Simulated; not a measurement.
The system is CO2.

```xyz
12
Lattice="5.6200 0.0000 0.0000 0.0000 5.6200 0.0000 0.0000 0.0000 5.6200" Properties=species:S:1:pos:R:3 pbc="T T T"
O     0.9385    1.8715    3.7485
O     1.8715    3.7485    0.9385
O     3.7485    0.9385    1.8715
O     4.6815    4.6815    4.6815
O     4.6815    3.7485    1.8715
O     3.7485    1.8715    4.6815
O     1.8715    4.6815    3.7485
O     0.9385    0.9385    0.9385
C     0.0000    2.8100    2.8100
C     2.8100    2.8100    0.0000
C     2.8100    0.0000    2.8100
C     0.0000    0.0000    0.0000
```

Base run:

```yaml
Program: an electronic-structure code
Functional: PBEsol
Potentials_or_basis: built-in PAW
Cutoff: "420 eV (not typed: the program's choice for these potentials)"
k_mesh: 5 × 5 × 5
Occupations: fermi-dirac, width 0.05 eV
Spin: no spin polarisation
```

Its results: band gap on the k mesh 1.21 eV, direct; pressure -40.5 GPa; largest force 10.110 eV/Å.

Question: The run is repeated on the same cell with these changes: functional from PBEsol to PBE. What comes out?

Answer: Band gap on the k mesh 1.26 eV, direct; pressure -37.8 GPa; largest force 9.969 eV/Å.

PBE binds less tightly than PBEsol, so the same cell stands under more pressure.

Caveats: the pressure on the cell as given is tens of GPa; forces of over 1 eV/Å show positions far from the minimum, so gaps and moduli don't describe the material at rest; the PAW data sets come from PBE, with cores solved anew for the run's functional, which leaves a small shift of forces and pressure (some runs).

Wall-clock times with 12 atoms in the input: PBEsol band structure, 9.5 s; PBE band structure, 11 s. They ran on 4 threads of Arm Neoverse V1. Launch command: `dft run input.yaml --threads 4 --pin off --max-ram 11264MiB --backend cpu --events-out ev --progress --plain --runs-dir out`. The times give a sense of scale, and aren't a controlled comparison. The hosts were shared, so the times are rough. The program was a development build.
